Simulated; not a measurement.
# NbCu3Te4: one candidate structure

Where does NbCu3Te4 go from the start given, structure listed in a database for this formula (P-43m, No. 215)?

Method: DFT PBEsol, scalar-relativistic, plane waves, PAW.

**1. The system as given**

Symmetry: P-43m, No. 215, cubic system. Conventional cell: a = 5.972 Å, b = 5.972 Å, c = 5.972 Å, α = 90.00°, β = 90.00°, γ = 90.00°. Around Nb (site symmetry -43m) lie 4 Te at 2.65 Å and 6 Cu at 2.99 Å. Cu (site symmetry -42m) is surrounded by 4 Te at 2.61 Å and 2 Nb at 2.99 Å. Te (site symmetry 3m) is surrounded by 3 Cu at 2.61 Å and 1 Nb at 2.65 Å.

Coordinates:

```cif
data_structure
_symmetry_space_group_name_H-M 'P-43m'
_symmetry_Int_Tables_number 215
_cell_length_a 5.9719
_cell_length_b 5.9719
_cell_length_c 5.9719
_cell_angle_alpha 90.000
_cell_angle_beta 90.000
_cell_angle_gamma 90.000
_cell_volume 212.98
loop_
_atom_site_label
_atom_site_type_symbol
_atom_site_symmetry_multiplicity
_atom_site_Wyckoff_symbol
_atom_site_fract_x
_atom_site_fract_y
_atom_site_fract_z
_atom_site_occupancy
Nb1 Nb 1 a 0.00000 0.00000 0.00000 1
Cu1 Cu 3 d 0.00000 0.00000 0.50000 1
Te1 Te 4 e 0.74351 0.74351 0.25649 1
```

(A quick probe on a coarse mesh, which set the mesh and smearing, is not shown.)

**3. The relaxation**

Contents of input.yaml:

```yaml
crystal:
  lattice:
    - [5.97188355, 0.0, 0.0]
    - [0.0, 5.97188355, 0.0]
    - [0.0, 0.0, 5.97188355]
  atoms:
    - { symbol: Nb, position: [0.0, 0.0, 0.0] }
    - { symbol: Cu, position: [0.0, 0.0, 0.5] }
    - { symbol: Cu, position: [0.0, 0.5, 0.0] }
    - { symbol: Cu, position: [0.5, 0.0, 0.0] }
    - { symbol: Te, position: [0.74351228, 0.74351228, 0.25648772] }
    - { symbol: Te, position: [0.74351228, 0.25648772, 0.74351228] }
    - { symbol: Te, position: [0.25648772, 0.74351228, 0.74351228] }
    - { symbol: Te, position: [0.25648772, 0.25648772, 0.25648772] }
basis:
  ecutwfc: 420
kpoints:
  mp_grid: { grid: [6, 6, 6] }
hamiltonian:
  xc: pbesol
scf:
  occupations: { method: gaussian, width: 0.02 }
output:
  forces: true
  stress: true
  eigenvalues: true
relax:
  adjacent_minimum: "off"
  f_tol: 0.01
  max_steps: 80
  cell: { stress_tol: 0.05 }
```

Command:

```console
$ dft run input.yaml --threads 1 --pin off --max-ram 2560MiB --backend cpu --events-out ev --progress --plain --runs-dir out
```

Before running it: what results should come out?

The runs gave:

Formation energies count from the elements, computed with the same settings in runs not shown here.

```
                          quantity                                                                      value
                              cell  a = 5.856 Å, b = 5.856 Å, c = 5.856 Å, α = 90.00°, β = 90.00°, γ = 90.00°
                       space group                                                            P-43m (No. 215)
                            volume                                                              25.11 Å³/atom
                   gap on the mesh                                                                    0.88 eV
formation energy from the elements                                                             -0.245 eV/atom
```

The space group stayed P-43m, and from the first guess the volume went from 26.62 to 25.11 Å³/atom. With -0.25 eV/atom it lies under the elements, which doesn't yet make it stable against other compounds of them. These runs have no spin-orbit coupling; with Te it would split and shift bands.

These are semilocal Kohn-Sham gaps, which aren't the measured quantity. Such gaps usually fall short of the measured ones; spin-orbit coupling, left out here, narrows gaps with Te, so the two errors partly cancel.

Wall time of the runs with 8 atoms in the input: PBEsol single point, 19 s; PBEsol cell relaxation, 4.4 min. They ran on one thread of Arm Neoverse V1. This isn't a like-for-like benchmark. The hosts were shared, and the program was a development build.
